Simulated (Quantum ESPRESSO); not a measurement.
A run of Quantum ESPRESSO 7.5 is set up as follows.

Contents of pw.in:

```
&CONTROL
  calculation = 'scf'
  prefix = 'pwscf'
  outdir = './tmp'
  pseudo_dir = './pseudo'
  tprnfor = .true.
  tstress = .true.
  disk_io = 'low'
/
&SYSTEM
  ibrav = 0
  nat = 2
  ntyp = 2
  ecutwfc = 75
  nbnd = 14
  input_dft = 'r2scan'
  occupations = 'smearing'
  smearing = 'fd'
  degauss = 0.00367493
  nosym = .true.
/
&ELECTRONS
  conv_thr = 1d-08
  electron_maxstep = 120
  mixing_beta = 0.5
/
ATOMIC_SPECIES
As    74.9216 As_ONCV_PBE-1.2.upf
Al    26.9815 Al_ONCV_PBE-1.2.upf
CELL_PARAMETERS angstrom
   0.0000000000    2.8304000000    2.8304000000
   2.8304000000    0.0000000000    2.8304000000
   2.8304000000    2.8304000000    0.0000000000
ATOMIC_POSITIONS crystal
As     0.7500000000    0.7500000000    0.7500000000
Al     0.0000000000    0.0000000000    0.0000000000
K_POINTS automatic
6 6 6 0 0 0
```

pp_density.in

```
&INPUTPP
  prefix = 'pwscf'
  outdir = './tmp'
  filplot = 'density.dat'
  plot_num = 0
/
&PLOT
  nfile = 1
  filepp(1) = 'density.dat'
  iflag = 3
  output_format = 6
  fileout = 'density.cube'
/
```

pp_potential.in

```
&INPUTPP
  prefix = 'pwscf'
  outdir = './tmp'
  filplot = 'potential.dat'
  plot_num = 11
/
&PLOT
  nfile = 1
  filepp(1) = 'potential.dat'
  iflag = 3
  output_format = 6
  fileout = 'potential.cube'
/
```

File pp_elf.in:

```
&INPUTPP
  prefix = 'pwscf'
  outdir = './tmp'
  filplot = 'elf.dat'
  plot_num = 8
/
&PLOT
  nfile = 1
  filepp(1) = 'elf.dat'
  iflag = 3
  output_format = 6
  fileout = 'elf.cube'
/
```

bands.in

```
&CONTROL
  calculation = 'bands'
  prefix = 'pwscf'
  outdir = './tmp'
  pseudo_dir = './pseudo'
  disk_io = 'low'
  verbosity = 'high'
/
&SYSTEM
  ibrav = 0
  nat = 2
  ntyp = 2
  ecutwfc = 75
  nbnd = 14
  input_dft = 'r2scan'
  occupations = 'smearing'
  smearing = 'fd'
  degauss = 0.00367493
  nosym = .true.
/
&ELECTRONS
  conv_thr = 1d-08
  electron_maxstep = 120
  mixing_beta = 0.5
  diago_full_acc = .true.
  startingwfc = 'random'
/
ATOMIC_SPECIES
As    74.9216 As_ONCV_PBE-1.2.upf
Al    26.9815 Al_ONCV_PBE-1.2.upf
CELL_PARAMETERS angstrom
   0.0000000000    2.8304000000    2.8304000000
   2.8304000000    0.0000000000    2.8304000000
   2.8304000000    2.8304000000    0.0000000000
ATOMIC_POSITIONS crystal
As     0.7500000000    0.7500000000    0.7500000000
Al     0.0000000000    0.0000000000    0.0000000000
K_POINTS crystal
60
 0.0000000000  0.0000000000  0.0000000000 1
 0.0625000000  0.0000000000  0.0625000000 1
 0.1250000000  0.0000000000  0.1250000000 1
 0.1875000000  0.0000000000  0.1875000000 1
 0.2500000000  0.0000000000  0.2500000000 1
 0.3125000000  0.0000000000  0.3125000000 1
 0.3750000000  0.0000000000  0.3750000000 1
 0.4375000000  0.0000000000  0.4375000000 1
 0.5000000000  0.0000000000  0.5000000000 1
 0.5000000000  0.0625000000  0.5625000000 1
 0.5000000000  0.1250000000  0.6250000000 1
 0.5000000000  0.1875000000  0.6875000000 1
 0.5000000000  0.2500000000  0.7500000000 1
 0.4375000000  0.3125000000  0.7500000000 1
 0.3750000000  0.3750000000  0.7500000000 1
 0.3375000000  0.3375000000  0.6750000000 1
 0.3000000000  0.3000000000  0.6000000000 1
 0.2625000000  0.2625000000  0.5250000000 1
 0.2250000000  0.2250000000  0.4500000000 1
 0.1875000000  0.1875000000  0.3750000000 1
 0.1500000000  0.1500000000  0.3000000000 1
 0.1125000000  0.1125000000  0.2250000000 1
 0.0750000000  0.0750000000  0.1500000000 1
 0.0375000000  0.0375000000  0.0750000000 1
 0.0000000000  0.0000000000  0.0000000000 1
 0.0625000000  0.0625000000  0.0625000000 1
 0.1250000000  0.1250000000  0.1250000000 1
 0.1875000000  0.1875000000  0.1875000000 1
 0.2500000000  0.2500000000  0.2500000000 1
 0.3125000000  0.3125000000  0.3125000000 1
 0.3750000000  0.3750000000  0.3750000000 1
 0.4375000000  0.4375000000  0.4375000000 1
 0.5000000000  0.5000000000  0.5000000000 1
 0.5250000000  0.4500000000  0.5250000000 1
 0.5500000000  0.4000000000  0.5500000000 1
 0.5750000000  0.3500000000  0.5750000000 1
 0.6000000000  0.3000000000  0.6000000000 1
 0.6250000000  0.2500000000  0.6250000000 1
 0.5833333333  0.2500000000  0.6666666667 1
 0.5416666667  0.2500000000  0.7083333333 1
 0.5000000000  0.2500000000  0.7500000000 1
 0.5000000000  0.2857142857  0.7142857143 1
 0.5000000000  0.3214285714  0.6785714286 1
 0.5000000000  0.3571428571  0.6428571429 1
 0.5000000000  0.3928571429  0.6071428571 1
 0.5000000000  0.4285714286  0.5714285714 1
 0.5000000000  0.4642857143  0.5357142857 1
 0.5000000000  0.5000000000  0.5000000000 1
 0.4821428571  0.4821428571  0.5357142857 1
 0.4642857143  0.4642857143  0.5714285714 1
 0.4464285714  0.4464285714  0.6071428571 1
 0.4285714286  0.4285714286  0.6428571429 1
 0.4107142857  0.4107142857  0.6785714286 1
 0.3928571429  0.3928571429  0.7142857143 1
 0.3750000000  0.3750000000  0.7500000000 1
 0.6250000000  0.2500000000  0.6250000000 1
 0.5937500000  0.1875000000  0.5937500000 1
 0.5625000000  0.1250000000  0.5625000000 1
 0.5312500000  0.0625000000  0.5312500000 1
 0.5000000000  0.0000000000  0.5000000000 1
```

Potentials or basis: SG15 PBE 1.2.

Run with:

```bash
$ OMP_NUM_THREADS=1 pw.x -in pw.in > pw.out
$ OMP_NUM_THREADS=1 pp.x -in pp_density.in > pp_density.out
$ OMP_NUM_THREADS=1 pp.x -in pp_potential.in > pp_potential.out
$ OMP_NUM_THREADS=1 pp.x -in pp_elf.in > pp_elf.out
$ OMP_NUM_THREADS=1 pw.x -in bands.in > bands.out
```

(1) Predict the band gap along the path.

(2) What does it give for the band gap on the k mesh?

Results:

(1) 1.69 eV, indirect (least direct gap 2.51 eV).

(2) 1.69 eV, indirect (least direct gap 2.51 eV).

The r2SCAN band structure behind this (2 atoms in its input) took 6.7 min of wall time on one thread of Intel Xeon Platinum 8223CL (Skylake/Cascade Lake). The host was shared, so the time is rough.
